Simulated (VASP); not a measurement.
The system is ScPt.

```xyz
2
Lattice="3.2894 0.0000 0.0000 0.0000 3.2894 0.0000 0.0000 0.0000 3.2894" Properties=species:S:1:pos:R:3 pbc="T T T"
Sc    1.6447    1.6447    1.6447
Pt    0.0000    0.0000    0.0000
```

The cell comes from a database or a generator and needn't be the stable form of this composition.

```yaml
Program: VASP 6.6.1
Task: relaxation of cell and atoms
Functional: PBEsol
Potentials_or_basis: VASP PAW PBE potentials, release 64 (Sc_sv, Pt)
Cutoff: 600 eV
k_mesh: 12 × 12 × 12
Occupations: gaussian, width 0.1 eV
Spin: no spin polarisation
```

At the start: pressure -3.5 GPa; volume 17.80 Å³/atom.

How do energy, volume and symmetry change on relaxing?

Over 3 steps the energy falls by 4.8 meV/atom and the volume is 17.37 Å³/atom (-2.4 %); space group Pm-3m (No. 221, to 0.05 Å).

The path:
```tsv
step	energy change (eV)	largest force (eV/Å)	pressure (GPa)	volume (Å³)
1	0.0000	0.0000	-3.51	35.59
2	0.0084	0.0000	5.31	33.62
3	-0.0096	0.0000	-0.02	34.74
```

Final structure:
```
CELL_PARAMETERS angstrom
3.26306 0.00000 0.00000
0.00000 3.26306 0.00000
0.00000 0.00000 3.26306
ATOMIC_POSITIONS crystal
Sc 0.50000 0.50000 0.50000
Pt 0.00000 0.00000 0.00000
```

Caveat: the PAW data sets were made with another functional, which shifts forces and pressure a little.

Time and hardware: the PBEsol cell relaxation behind this (2 atoms in its input) took 66 s on one MPI rank of AMD EPYC 9R14 (Zen 4). The command was `mpirun -np 1 vasp_std > vasp.out`. The host was shared with other jobs.
